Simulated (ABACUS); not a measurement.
# AlN (P6_3mc) in ABACUS: a series of runs

The runs below take AlN through equation of state, with PBE.

Program: ABACUS 3.10.1. These are calculated values, not measurements. Logs are shortened: lines on timing, memory, paths and dates and some standing lists are left out, and cuts for length are marked.

## 1. Starting point

The structure is hexagonal, space group P6_3mc (No. 186). Conventional cell: a = 3.113 Å, b = 3.113 Å, c = 4.981 Å, α = 90.00°, β = 90.00°, γ = 120.00°. Al (site symmetry 3m) has 4 N at 1.89 Å as nearest neighbours. N (site symmetry 3m) is surrounded by 4 Al at 1.89 Å.

## 2. Equation of state, PBE, 9.82 Å³/atom (volume scaled by 0.94)

INPUT

```
INPUT_PARAMETERS
suffix              AlN
calculation         scf
basis_type          lcao
pseudo_dir          ./
orbital_dir         ./
symmetry            1
dft_functional      pbe
ecutwfc             100
pseudo_rcut         7
nspin               1
nbands              12
ks_solver           genelpa
smearing_method     fd
smearing_sigma      0.00367493
scf_thr             1e-07
scf_nmax            100
mixing_type         broyden
mixing_beta         0.7
cal_force           1
cal_stress          1
out_mul             1
```

STRU

```
ATOMIC_SPECIES
Al 26.9815 Al.upf
N 14.0070 N.upf

NUMERICAL_ORBITAL
Al_confined-atom_8au_1s1p.orb
N_confined-atom_6au_1s1p.orb

LATTICE_CONSTANT
1.8897261246

LATTICE_VECTORS
3.0494515564 0.0000000000 0.0000000000
-1.5247257782 2.6409025155 0.0000000000
0.0000000000 0.0000000000 4.8793184075

ATOMIC_POSITIONS
Cartesian

Al
0.0
2
1.5247257784 0.8803008384 2.4396592037 1 1 1
-0.0000000002 1.7606016771 0.0000000000 1 1 1

N
0.0
2
1.5247257784 0.8803008384 4.2938001986 1 1 1
-0.0000000002 1.7606016771 1.8541409948 1 1 1
```

KPT

```
K_POINTS
0
Gamma
7 7 4 0 0 0
```

Potentials or basis: PseudoDojo NC SR 0.4.1 PBE standard, SZ LCAO (the cutoffs set its grid).

Run with:

```console
> OMP_NUM_THREADS=1 mpirun -np 4 abacus > log
```

running log:

```text
ABACUS v3.10.1

               Atomic-orbital Based Ab-initio Computation at UStc

 ------------------------------------------------------------------------------------

 READING GENERAL INFORMATION
                           global_out_dir = OUT.AlN/
                           global_in_card = INPUT
                               pseudo_dir = ./
                              orbital_dir = ./
                                    DSIZE = 4
                                    GSIZE = 1

 READING UNITCELL INFORMATION
                                    ntype = 2
                  lattice constant (Bohr) = 1.88973
              lattice constant (Angstrom) = 1

 READING ATOM TYPE 1
                               atom label = Al
                      L=0, number of zeta = 1
                      L=1, number of zeta = 1
             number of atom for this type = 2

 READING ATOM TYPE 2
                               atom label = N
                      L=0, number of zeta = 1
                      L=1, number of zeta = 1
             number of atom for this type = 2

                        TOTAL ATOM NUMBER = 4
CARTESIAN COORDINATES ( UNIT =       1.889726124600 Bohr ).
    atom                   x                   y                   z     mag                  vx                  vy                  vz
tauc_Al1            1.5247257784        0.8803008384        2.4396592037  0.0000        0.0000000000        0.0000000000        0.0000000000
tauc_Al2           -0.0000000002        1.7606016771        0.0000000000  0.0000        0.0000000000        0.0000000000        0.0000000000
tauc_N1            1.5247257784        0.8803008384        4.2938001986  0.0000        0.0000000000        0.0000000000        0.0000000000
tauc_N2           -0.0000000002        1.7606016771        1.8541409948  0.0000        0.0000000000        0.0000000000        0.0000000000

                          Volume (Bohr^3) = 265.173
                             Volume (A^3) = 39.2946

 Lattice vectors: (Cartesian coordinate: in unit of a_0)
             +3.04945                  +0                  +0
             -1.52473             +2.6409                  +0
                   +0                  +0            +4.87932
 Reciprocal vectors: (Cartesian coordinate: in unit of 2 pi/a_0)
            +0.327928           +0.189329                  -0
                   -0           +0.378658                  -0
                   +0                  -0           +0.204947
 The esolver type has been set to : ksdft_lcao

                PAO radial cut off (Bohr) = 7

 Read in pseudopotential file is Al.upf
                     pseudopotential type = NC
          exchange-correlation functional = PBE
                 nonlocal core correction = 1
                        valence electrons = 3
                                     lmax = 2
                           number of zeta = 2
[... 211 lines left out ...]
                dimension of extened grid = [ 35, 35, 57 ]
                            UnitCellTotal = 75
              Atom number in sub-FFT-grid = 4
    Local orbitals number in sub-FFT-grid = 16
                                ParaV.nnr = 3440
                                 init_chg = atomic

 LCAO ALGORITHM --------------- ION=   1  ELEC=   1--------------------------------

 Density error is 0.301630915273
----------------------------------------------------------
     Energy           Rydberg                 eV
----------------------------------------------------------
 E_KohnSham     -50.3783107142       -685.4320813276
 E_Harris       -45.3820313984       -617.4542138336
 E_Fermi        0.7139242665         9.7134379648
----------------------------------------------------------
[... 80 lines left out ...]
 Density error is 3.79414240026e-08
----------------------------------------------------------
     Energy           Rydberg                 eV
----------------------------------------------------------
 E_KohnSham     -50.8449163673       -691.7805769281
 E_KS(sigma->0) -50.8449163673       -691.7805769281
 E_Harris       -50.8449156487       -691.7805671519
 E_band         3.5244558058         47.9526813080
 E_one_elec     -0.6763630658        -9.2023916119
 E_Hartree      11.5042105249        156.5228141304
 E_xc           -17.2800882895       -235.1076626808
 E_Ewald        -44.3926755368       -603.9933367658
 E_entropy(-TS) 0.0000000000         0.0000000000
 E_descf        0.0000000000         0.0000000000
 E_exx          0.0000000000         0.0000000000
 E_Fermi        0.8026101517         10.9200713358
----------------------------------------------------------

 charge density convergence is achieved
 final etot is -691.78057693 eV
 EFERMI = 10.920071336 eV

 STATE ENERGY(eV) AND OCCUPATIONS    NSPIN == 1
 1/24 kpoint (Cartesian) = 0.0000 0.0000 0.0000 (1115 pws)
       1       -7.33883      0.0102041
       2       -4.84976      0.0102041
       3        1.77182      0.0102041
       4        7.74731      0.0102041
       5        7.74731      0.0102041
       6        8.83400      0.0102041
       7        8.83400      0.0102041
       8        8.97523      0.0102041
       9        13.6254    3.23800e-26
      10        16.7985    8.90174e-54
      11        21.1779        0.00000
      12        21.1779        0.00000
[... 57 lines left out ...]
 6/24 kpoint (Cartesian) = -0.093694 0.10819 0.0000 (1127 pws)
       1       -5.60323       0.122449
       2       -4.18727       0.122449
       3        3.39018       0.122449
       4        3.87386       0.122449
       5        4.42901       0.122449
       6        5.85846       0.122449
       7        7.31145       0.122449
       8        7.44847       0.122449
       9        17.1752    5.70537e-56
      10        18.0612    1.14973e-63
      11        19.7336    3.42730e-78
      12        21.4744        0.00000

[... levels at 18 further k points ...]

 correction force for each atom along direction 1 is -0.00120055
 correction force for each atom along direction 2 is 0.00115283
 correction force for each atom along direction 3 is 4.50949e-07
------------------------------------------------------------------------------------------
 TOTAL-FORCE (eV/Angstrom)
------------------------------------------------------------------------------------------
                       Al1         0.0000000000         0.0000000000        -0.0796973179
                       Al2         0.0000000000         0.0000000000        -0.0796973179
                        N1         0.0000000000         0.0000000000         0.0796973179
                        N2         0.0000000000         0.0000000000         0.0796973179
------------------------------------------------------------------------------------------

----------------------------------------------------------------
 TOTAL-STRESS (KBAR)
----------------------------------------------------------------
       381.1552456493         0.0000000000         0.0000000000
         0.0000000000       381.1552456356         0.0000000000
         0.0000000000         0.0000000000       451.0238347421
----------------------------------------------------------------
 TOTAL-PRESSURE: 404.444775 KBAR

 --------------------------------------------
 !FINAL_ETOT_IS -691.7805769281111452 eV
 --------------------------------------------
```

stdout:

```text
ABACUS v3.10.1

               Atomic-orbital Based Ab-initio Computation at UStc

 UNIFORM GRID DIM        : 40 * 40 * 60
 UNIFORM GRID DIM(BIG)   : 8 * 8 * 20
 ---------------------------------------------------------
[... 27 lines left out ...]
----------------------------------------------------------------
 TOTAL-STRESS (KBAR)
----------------------------------------------------------------
       381.1552456493         0.0000000000         0.0000000000
         0.0000000000       381.1552456356         0.0000000000
         0.0000000000         0.0000000000       451.0238347421
----------------------------------------------------------------
 TOTAL-PRESSURE: 404.444775 KBAR
```

mulliken.txt:

```text
 0
CALCULATE THE MULLIkEN ANALYSIS FOR EACH ATOM
 Total charge:	16
Decomposed Mulliken populations
0                             Zeta of Al              Spin 1
s                                      0              0.7224
SUM OVER M+Zeta                                       0.7224

pz                                     0              0.4018
px                                     0              0.4212
py                                     0              0.3996
SUM OVER M                                            1.2225
SUM OVER M+Zeta                                       1.2225

SUM OVER M+Zeta+L                                     1.9450

Total Charge on atom:                 Al              1.9450

1                             Zeta of Al              Spin 1
s                                      0              0.7192
SUM OVER M+Zeta                                       0.7192
[... 27 lines left out ...]
3                              Zeta of N              Spin 1
s                                      0              1.6310
SUM OVER M+Zeta                                       1.6310

pz                                     0              1.4789
px                                     0              1.4405
py                                     0              1.5040
SUM OVER M                                            4.4234
SUM OVER M+Zeta                                       4.4234

SUM OVER M+Zeta+L                                     6.0544

Total Charge on atom:                  N              6.0544
```

Wall time 6.6 s (4 MPI ranks of AMD EPYC 7R43 (Zen 3), shared host); peak memory 0.32 GiB.

These settings aren't checked as converged: the numbers below hold their error.

Results:

```
Free energy            : -691.7806 eV
Pressure               : 40.4 GPa
Largest force          : 0.080 eV/Å
Band gap on the k mesh : 4.65 eV, direct
Mulliken charges       : Al +1.05, +1.06; N -1.06, -1.05 e
```

Caveat: the atomic orbitals were generated for these runs and aren't a published set; Mulliken charges move with the basis; the basis of atomic orbitals isn't converged, which shifts pressures, moduli and gaps.

## 3. Equation of state, PBE, 10.24 Å³/atom (volume scaled by 0.98)

INPUT is that of step 2.

STRU

```
ATOMIC_SPECIES
Al 26.9815 Al.upf
N 14.0070 N.upf

NUMERICAL_ORBITAL
Al_confined-atom_8au_1s1p.orb
N_confined-atom_6au_1s1p.orb

LATTICE_CONSTANT
1.8897261246

LATTICE_VECTORS
3.0921067530 0.0000000000 0.0000000000
-1.5460533765 2.6778429994 0.0000000000
0.0000000000 0.0000000000 4.9475694625

ATOMIC_POSITIONS
Cartesian

Al
0.0
2
1.5460533767 0.8926143330 2.4737847312 1 1 1
-0.0000000002 1.7852286664 0.0000000000 1 1 1

N
0.0
2
1.5460533767 0.8926143330 4.3538611270 1 1 1
-0.0000000002 1.7852286664 1.8800763958 1 1 1
```

KPT is that of step 2.

Potentials or basis: PseudoDojo NC SR 0.4.1 PBE standard, SZ LCAO (the cutoffs set its grid).

Run with:

```console
> OMP_NUM_THREADS=1 mpirun -np 4 abacus > log
```

Wall time 6.2 s (4 MPI ranks of AMD EPYC 7R43 (Zen 3), shared host); peak memory 0.32 GiB.

The run converged, but some of its settings lie outside the range that counts as converged, so its numbers aren't taken as properties of the crystal.

What came out:

```yaml
Free_energy: -692.1379 eV
Pressure: 28.4 GPa
Largest_force: 0.058 eV/Å
Band_gap_on_the_k_mesh: 4.25 eV, direct
Mulliken_charges: Al +1.03, +1.04; N -1.04, -1.03 e
```

Caveat: the atomic orbitals were generated for these runs and aren't a published set; Mulliken charges move with the basis; the basis of atomic orbitals isn't converged, which shifts pressures, moduli and gaps.

## 4. Equation of state, PBE, 10.66 Å³/atom (volume scaled by 1.02)

INPUT is that of step 3.

STRU

```
ATOMIC_SPECIES
Al 26.9815 Al.upf
N 14.0070 N.upf

NUMERICAL_ORBITAL
Al_confined-atom_8au_1s1p.orb
N_confined-atom_6au_1s1p.orb

LATTICE_CONSTANT
1.8897261246

LATTICE_VECTORS
3.1336164949 0.0000000000 0.0000000000
-1.5668082474 2.7137914903 0.0000000000
0.0000000000 0.0000000000 5.0139877163

ATOMIC_POSITIONS
Cartesian

Al
0.0
2
1.5668082476 0.9045971633 2.5069938582 1 1 1
-0.0000000001 1.8091943270 0.0000000000 1 1 1

N
0.0
2
1.5668082476 0.9045971633 4.4123091903 1 1 1
-0.0000000001 1.8091943270 1.9053153322 1 1 1
```

KPT is that of step 3.

Run with:

```console
> OMP_NUM_THREADS=1 mpirun -np 4 abacus > log
```

It took 6.2 s on 4 MPI ranks of AMD EPYC 7R43 (Zen 3), shared host; peak memory 0.32 GiB.

These settings aren't checked as converged: the numbers below hold their error.

What came out:

```
Free energy            : -692.3805 eV
Pressure               : 18.4 GPa
Largest force          : 0.039 eV/Å
Band gap on the k mesh : 3.87 eV, direct
Mulliken charges       : Al +1.01; N -1.02, -1.01 e
```

Caveat: the atomic orbitals were generated for these runs and aren't a published set; Mulliken charges move with the basis; the basis of atomic orbitals isn't converged, which shifts pressures, moduli and gaps.

## 5. Equation of state, PBE, 11.08 Å³/atom (volume scaled by 1.06)

INPUT is that of step 4.

STRU

```
ATOMIC_SPECIES
Al 26.9815 Al.upf
N 14.0070 N.upf

NUMERICAL_ORBITAL
Al_confined-atom_8au_1s1p.orb
N_confined-atom_6au_1s1p.orb

LATTICE_CONSTANT
1.8897261246

LATTICE_VECTORS
3.1740547162 0.0000000000 0.0000000000
-1.5870273581 2.7488120173 0.0000000000
0.0000000000 0.0000000000 5.0786914685

ATOMIC_POSITIONS
Cartesian

Al
0.0
2
1.5870273583 0.9162706723 2.5393457342 1 1 1
-0.0000000002 1.8325413450 0.0000000000 1 1 1

N
0.0
2
1.5870273583 0.9162706723 4.4692484923 1 1 1
-0.0000000002 1.8325413450 1.9299027580 1 1 1
```

KPT is that of step 4.

Run with:

```console
> OMP_NUM_THREADS=1 mpirun -np 4 abacus > log
```

Run time: 6.1 s. Hardware: 4 MPI ranks of AMD EPYC 7R43 (Zen 3), shared host; peak memory 0.32 GiB.

The run converged, but some of its settings lie outside the range that counts as converged, so its numbers aren't taken as properties of the crystal.

Results:

```
Free energy            : -692.5277 eV
Pressure               : 10.1 GPa
Largest force          : 0.022 eV/Å
Band gap on the k mesh : 3.52 eV, direct
Mulliken charges       : Al +0.99, +1.00; N -1.00, -0.99 e
```

Caveat: the atomic orbitals were generated for these runs and aren't a published set; Mulliken charges move with the basis; the basis of atomic orbitals isn't converged, which shifts pressures, moduli and gaps.

## 6. Equation of state, PBE

Potentials or basis: PseudoDojo NC SR 0.4.1 PBE standard, SZ LCAO (the cutoffs set its grid).

This step only gathers the single runs of the series.

The run converged, but some of its settings lie outside the range that counts as converged, so its numbers aren't taken as properties of the crystal.

Results:

* Equilibrium volume: 11.71 Å³/atom (rough: see the caveat)
* Bulk modulus at fixed shape and positions: 162 GPa (rough)

Caveat: the atomic orbitals were generated for these runs and aren't a published set; the minimum lies near or beyond the end of the volumes run; the cell was scaled at fixed shape and fractional positions, which overstates the stiffness of a crystal with free parameters, most of all of layers and chains; the basis of atomic orbitals isn't converged, which shifts pressures, moduli and gaps.
